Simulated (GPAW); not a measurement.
# AlP (F-43m) in GPAW: further runs, part 2 of 2

GPAW 26.7.0.

### Step 4. Hybrid scf, r2SCAN0+D3(BJ)

run.py reads:

```python
import numpy as np
from ase.calculators.mixing import SumCalculator
from ase.dft.bandgap import bandgap
from ase.io import read, write
from dftd3.ase import DFTD3
from gpaw import GPAW, PW
from gpaw.xc import parametrizedxc

class ScaledMGGA(parametrizedxc.ParametrizedKernel):
    """Weighted sum of Libxc meta-GGA parts, named like '0.75_MGGA_X_..+1.0_MGGA_C_..'."""
    def __init__(self, name):
        super().__init__(name)
        self.type = 'MGGA'

    def calculate(self, e_g, n_sg, dedn_sg, sigma_xg, dedsigma_xg, tau_sg, dedtau_sg):
        e_g[:] = dedsigma_xg[:] = dedtau_sg[:] = 0.0
        for kernel, c in zip(self.kernels, self.coefs):
            e, v, s, t = [np.zeros_like(x) for x in [e_g, dedn_sg, dedsigma_xg, dedtau_sg]]
            kernel.calculate(e, n_sg, v, sigma_xg, s, tau_sg, t)
            e_g += c * e
            dedn_sg += c * v
            dedsigma_xg += c * s
            dedtau_sg += c * t

parametrizedxc.ParametrizedKernel = ScaledMGGA

atoms = read('AlP.cif')

calc = GPAW(mode=PW(450),
            xc={'name': '0.750_MGGA_X_R2SCAN+1.0_MGGA_C_R2SCAN', 'fraction': 0.25, 'omega': 0.0, 'backend': 'pw'},
            kpts={'size': (4, 4, 4), 'gamma': True},
            occupations={'name': 'fermi-dirac', 'width': 0.001},
            nbands=11,
            convergence={'density': 0.0001},
            maxiter=40,
            txt='gpaw.txt')
atoms.calc = SumCalculator([calc, DFTD3(method='r2scan0', damping='d3bj')])
energy = atoms.get_potential_energy()
calc.write('gs.gpw')
write('result.traj', atoms)
print(f'Energy: {energy:.6f} eV')
print('Fermi level:', round(calc.get_fermi_level(), 4), 'eV')
print(f'Gap: {bandgap(calc)[0]:.4f} eV, direct: {bandgap(calc, direct=True)[0]:.4f} eV')
```

AlP.cif reads:

```cif
data_AlP
_cell_length_a 3.85443906
_cell_length_b 3.85443906
_cell_length_c 3.85443906
_cell_angle_alpha 60.00000000
_cell_angle_beta 60.00000000
_cell_angle_gamma 60.00000000
_space_group_name_H-M_alt 'P1'
_space_group_name_Hall 'P 1'
_space_group_IT_number 1
loop_
_space_group_symop_operation_xyz
'x,y,z'
loop_
_atom_site_label
_atom_site_type_symbol
_atom_site_symmetry_multiplicity
_atom_site_Wyckoff_symbol
_atom_site_fract_x
_atom_site_fract_y
_atom_site_fract_z
_atom_site_occupancy
P1 P 1 a 0.7500000000 0.7500000000 0.7500000000 1
Al1 Al 1 a 0.0000000000 0.0000000000 0.0000000000 1
```

Potentials or basis: GPAW PAW data sets (gpaw-data 1.2.1), pw.

Started as:

```bash
$ OMP_NUM_THREADS=1 python run.py
```

gpaw.txt:

```text
__  _  _
 | _ |_)|_||  |
 |__||  | ||/\| - 26.7.0

Input parameters:
  mode=PW(ecut=450.00000000000006),
  convergence={'density': 0.0001},
  kpts=MonkhorstPack(size=(4, 4, 4), gamma=True),
  maxiter=40,
  nbands=11,
  occupations=Occupations(name='fermi-dirac', width=0.001),
  xc=XC(name='0.750_MGGA_X_R2SCAN+1.0_MGGA_C_R2SCAN', fraction=0.25, omega=0.0, backend='pw')

Diagonalizing LCAO Hamiltonian
Converting LCAO to pw mode

                        P

       Al

Atoms  # Å, Bohr magnetons
|   | symbol |        x |        y |        z |    initial magnetic moments |
|---|--------|----------|----------|----------|-----------------------------|
| 0 |      P | 5.781659 | 3.338042 | 2.360352 | ( 0.0000,  0.0000,  0.0000) |
| 1 |     Al | 0.000000 | 0.000000 | 0.000000 | ( 0.0000,  0.0000,  0.0000) |

Unit cell  # Å
| periodic |        x |        y |        z |  lengths |    angles |
|----------|----------|----------|----------|----------|-----------|
|      yes | 3.854439 | 0.000000 | 0.000000 | 3.854439 | 60.000000 |
|      yes | 1.927220 | 3.338042 | 0.000000 | 3.854439 | 60.000000 |
|      yes | 1.927220 | 1.112681 | 3.147136 | 3.854439 | 60.000000 |

Number of symmetries: 24
Symmetry operations  # r_c * U_cc + t_c -> r_c
|    | kind |            matrix            |
|----|------|------------------------------|
|  0 |  E   |  1, 0, 0,  0, 1, 0,  0, 0, 1 |
|  1 |  σ   |  1, 0, 0,  0, 0, 1,  0, 1, 0 |
|  2 |  σ   |  1, 0,-1,  0, 1,-1,  0, 0,-1 |
|  3 |  C3  |  1, 0,-1,  0, 0,-1,  0, 1,-1 |
|  4 |  C3  |  1,-1, 0,  0,-1, 1,  0,-1, 0 |
|  5 |  σ   |  1,-1, 0,  0,-1, 0,  0,-1, 1 |
|  6 |  σ   |  0, 1, 0,  1, 0, 0,  0, 0, 1 |
|  7 |  C3  |  0, 1, 0,  0, 0, 1,  1, 0, 0 |
|  8 |  C2  |  0, 1,-1,  1, 0,-1,  0, 0,-1 |
|  9 |  S4  |  0, 1,-1,  0, 0,-1,  1, 0,-1 |
| 10 |  C3  |  0, 0, 1,  1, 0, 0,  0, 1, 0 |
| 11 |  σ   |  0, 0, 1,  0, 1, 0,  1, 0, 0 |
| 12 |  S4  |  0, 0,-1,  1, 0,-1,  0, 1,-1 |
| 13 |  C3  |  0, 0,-1,  0, 1,-1,  1, 0,-1 |
| 14 |  S4  |  0,-1, 1,  1,-1, 0,  0,-1, 0 |
| 15 |  C2  |  0,-1, 1,  0,-1, 0,  1,-1, 0 |
| 16 |  C3  |  0,-1, 0,  1,-1, 0,  0,-1, 1 |
| 17 |  S4  |  0,-1, 0,  0,-1, 1,  1,-1, 0 |
| 18 |  S4  | -1, 1, 0, -1, 0, 1, -1, 0, 0 |
| 19 |  C3  | -1, 1, 0, -1, 0, 0, -1, 0, 1 |
| 20 |  C3  | -1, 0, 1, -1, 1, 0, -1, 0, 0 |
| 21 |  S4  | -1, 0, 1, -1, 0, 0, -1, 1, 0 |
| 22 |  σ   | -1, 0, 0, -1, 1, 0, -1, 0, 1 |
| 23 |  C2  | -1, 0, 0, -1, 0, 1, -1, 1, 0 |

BZ-sampling:
  Number of BZ points: 64
  Number of IBZ points: 8

[... 71 lines left out ...]
      rc: 0.34  # [Å]
      lmax: 2
    cutoffs:
      filter: 1.91  # [Å]
      core: 2.36  # [Å]
    projectors
    | kind |    occ | energy [eV] | rcut [Å] |
    |------|--------|-------------|----------|
    |   3s |  2.000 |      -7.753 |    1.085 |
    |   3p |  1.000 |      -2.712 |    1.085 |
    |    s |        |      19.459 |    1.085 |
    |    p |        |      24.499 |    1.085 |
    |    d |        |       0.000 |    1.085 |

    Using partial waves for Al as LCAO basis

Reference energy: -15906.336924  # eV

eigensolver:
  PPCG
  Converge bands: occupied
  niter=2

density mixing:
  MSR1-Mixer
  Pratt-step length: 0.05
  Maximum mixing coefficient: 0.75
  Old densities: 10
  SVD Regularization: 0.005
  Good broyden scale: 1.0
  Trust region scale: 1.0
  Backstep threshold: 4.0
  History deletion threshold: 6.0
  Fourier metric: weight=20.0, sigma=0.015

occupation numbers:
  Fermi-Dirac:
    width: 0.0010  # eV

poisson solver:
  ecut: 3600.0000000000005  # eV

xc functional:
  name: 0.750_MGGA_X_R2SCAN+1.0_MGGA_C_R2SCAN with 2 nearest neighbor stencil

convergence criteria:
- Maximum integral of absolute [dens]ity change: 0.0001 electrons / valence electron
- Maximum [total energy] change in last 3 cyles: 0.0005 eV / valence electron
- Maximum integral of absolute [eigenst]ate change: 4e-08 eV^2 / valence electron
maximum number of iterations: 40

IBZ(<points: 8, symmetries: 24>)
Occupied bands: 4
SCF iterations
|iter     | |      energy | eigst |  dens |
|---------|-|-------------|-------|-------|
|iter:   1| | -290.024487 | -0.10 |       |
|iter:   2| |  -16.773565 | -0.62 | -0.63 |
|iter:   3| |  -16.670497 | -2.08 | -0.74 |
|iter:   4| |  -16.554806 | -2.30 | -0.90 |
|iter:   5| |  -16.532062 | -2.44 | -1.22 |
|iter:   6| |  -16.535787 | -3.64 | -2.04 |
|iter:   7| |  -16.535888c| -4.79 | -2.34 |
|iter:   8| |  -16.535850c| -5.76 | -2.72 |
|iter:   9| |  -16.535838c| -6.25 | -2.95 |
|iter:  10| |  -16.535834c| -6.86 | -3.08 |
|iter:  11| |  -16.535825c| -6.22 | -3.20 |
|iter:  12| |  -16.535826c| -6.96 | -3.86 |
|iter:  13| |  -16.535826c| -9.16c| -4.34c|

Converged in 13 steps
Energy contributions relative to reference atoms: (reference = -15906.336924)

Energy contributions:
  Kinetic:           8.397083
  Coulomb:          -6.478311
  Zero:             -0.086865
  External:          0.000000
  Xc:              260.450352
  Entropy:          -0.000000
  Spinorbit:         0.000000
  Hybrid_Xc_Cc:      -260.007977
  Hybrid_Xc_Vc:        -3.605175
  Hybrid_Xc_Vv:       -15.204934
  ----------------------------
  Free energy:     -16.535826
  Extrapolated:    -16.535826

dipole moment: (-9.091650, -5.249066, -3.711650)  # |e|*Ang

Fermi level: 4.342
Eigenvalues  # (at kpt = [0.000, 0.000, 0.000])
| band index |      eig [eV] | occ [0-2] |
|------------|---------------|-----------|
|          0 |        -9.759 |     2.000 |
|          1 |         3.384 |     2.000 |
|          2 |         3.384 |     2.000 |
|          3 |         3.384 |     2.000 |
|          4 |         8.769 |     0.000 |
|          5 |         9.858 |     0.000 |
|          6 |         9.858 |     0.000 |
|          7 |         9.858 |     0.000 |
|          8 |        14.405 |     0.000 |
|          9 |        14.405 |     0.000 |
|         10 |        16.072 |     0.000 |

Gap: 3.159 eV
Transition (v -> c):
  (s=0, k=0, n=3, [0.00, 0.00, 0.00]) -> (s=0, k=5, n=4, [0.50, 0.50, 0.00])
Direct/indirect transitions are different
Direct gap: 5.385 eV
Transition at: (s=0, k=0, n=3, [0.00, 0.00, 0.00])
# Writing to gs.gpw (mode='')
```

What came out:

| Quantity | Value |
| --- | --- |
| Free energy | -16.9000 eV |
| Band gap on the k mesh | 3.16 eV, indirect (least direct gap 5.38 eV) |
| Dispersion energy per atom | -0.182 eV |

Levels at points of the mesh, in eV from the valence-band top:
```csv
k point,band 1,band 2,band 3,band 4,band 5,band 6,band 7
"(0.00, 0.00, 0.00)",-13.14,0.00,0.00,0.00,5.38,6.47,6.47
"(0.50, 0.50, 0.00)",-10.46,-6.00,-2.41,-2.41,3.16,4.17,13.83
"(0.50, 0.50, 0.50)",-11.22,-6.28,-0.87,-0.87,4.70,6.72,6.72
```

Caveat: the k mesh is coarse (spacing up to 0.50 Å⁻¹), so the values aren't converged, least of all with exact exchange; exact exchange converges slowly with the k mesh, and this mesh is small; the scaled meta-GGA exchange is a class typed in the script.

### Step 5. Summary

```tsv
task	level	k mesh	response ecut	maxiter	response k mesh	response bands	kernels	mesh quality	gap on the mesh (eV)
dielectric tensor	PBE	7 × 7 × 7	80 eV	150	21 × 21 × 21	20	["RPA", "LR0.1", "ALDA_X"]	not flagged	1.70
one-shot levels on a semilocal density	r2SCAN	6 × 6 × 6	-	150	-	-	-	not flagged	1.91
hybrid scf	r2SCAN0+D3(BJ)	4 × 4 × 4	-	40	-	-	-	coarse	3.16
```

Alike in all rows: potentials or basis GPAW PAW data sets (gpaw-data 1.2.1), pw; no spin polarisation; cell as given; cutoff (eV) 450; smearing fermi-dirac 0.001 eV.

Caveats: some runs use coarse meshes; the long-wavelength limit can be off by a per cent or two (some runs); an odd mesh through Γ misses points on the zone boundary, where band edges often lie (some runs); energy and the plain gap are those of the semilocal run (some runs); the hybrids' values are one shot on its orbitals and mesh (some runs); exact exchange converges slowly with the k mesh, and this mesh is small (some runs); the scaled meta-GGA exchange is a class typed in the script (some runs).

Total energies depend on the potentials used, so only differences within one code and one set of settings carry meaning.

### Step 6. Comparison with measurements

Step 2. The gap isn't set beside the deposited one, since this odd mesh misses points on the zone boundary. Against the measured high-frequency dielectric constant of AlP, 7.56 (a printed reference work, textbook), the calculated 7.45 is off by -1.5 %.

Step 3. A measured gap of AlP is 2.505 eV (indirect; 4.2 K; a printed reference work, data compilation); the calculated 1.91 eV misses it by -0.59 eV. The value is that of r2SCAN on a finite k mesh, which can miss the band edges, without temperature or zero-point motion.
